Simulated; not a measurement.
Mn3Si:

```
Mn Si
1.0
     0.00000    2.86100    2.86100
     2.86100    0.00000    2.86100
     2.86100    2.86100    0.00000
Mn Si
3 1
Direct
  0.75000 0.75000 0.75000
  0.25000 0.25000 0.25000
  0.50000 0.50000 0.50000
  0.00000 0.00000 0.00000
```

Alike in all runs: program unnamed; functional PBE; potentials or basis built-in PAW; cutoff 420 eV (not typed: the program's choice for these potentials); k mesh 7 × 7 × 7; occupations fermi-dirac, width 0.05 eV.

**Question.** Only the start or the spin constraint differs. Which run ends lowest in energy?
A. collinear spin, ferromagnetic start of up to 3 μB; fixed moment 9
B. collinear spin, ferromagnetic start of up to 1 μB; fixed moment 3
C. collinear spin, program default start; fixed moment 0
D. collinear spin, ferromagnetic start of up to 5 μB; fixed moment 15
E. collinear spin, ferromagnetic start of up to 4 μB; fixed moment 12
F. collinear spin, ferromagnetic start of up to 2 μB; fixed moment 6

**Answer.** B.

```tsv
start	free energy over the lowest (meV/atom)	net moment (μB)	site or absolute moments (μB)	gap
collinear spin, ferromagnetic start of up to 6 μB; fixed moment 18	5352.5	18.00	Mn +4.65, +4.68; Si +0.90	-
collinear spin, ferromagnetic start of up to 5 μB; fixed moment 15	2766.1	15.00	Mn +4.15, +4.28; Si +0.46	-
collinear spin, program default start; fixed moment 0	98.9	0.00	-	-
collinear spin, ferromagnetic start of up to 3 μB; fixed moment 9	423.9	9.00	Mn +2.86, +2.85; Si -0.06	-
collinear spin, ferromagnetic start of up to 2 μB; fixed moment 6	159.5	6.00	Mn +2.04, +1.79; Si -0.07	-
collinear spin, ferromagnetic start of up to 4 μB; fixed moment 12	1106.3	12.00	Mn +3.53, +3.78; Si +0.10	-
collinear spin, ferromagnetic start of up to 8 μB; fixed moment 24	13676.9	24.00	Mn +5.33, +5.35; Si +2.19	-
collinear spin, ferromagnetic start of up to 1 μB; fixed moment 3	0.0	3.00	Mn +0.54, +1.85; Si -0.01	-
```

All polarised runs hold their moment fixed, so the table maps the energy against it. A still lower state may exist.

Caveats: the cell is far from rest, so the order of the states can change on relaxing; the total moment is fixed, so each spin has its own Fermi level.

Timing: 8 timed runs behind this (PBE single point; inputs of 4 atoms) took 1.5 to 5.4 s of wall time each (median 3.5 s), on 2 threads of Arm Neoverse V1. Launch command: `dft run input.yaml --threads 2 --pin off --max-ram 5632MiB --backend cpu --events-out ev --progress --plain --runs-dir out`. The hosts were shared with other jobs. The program was a development build.
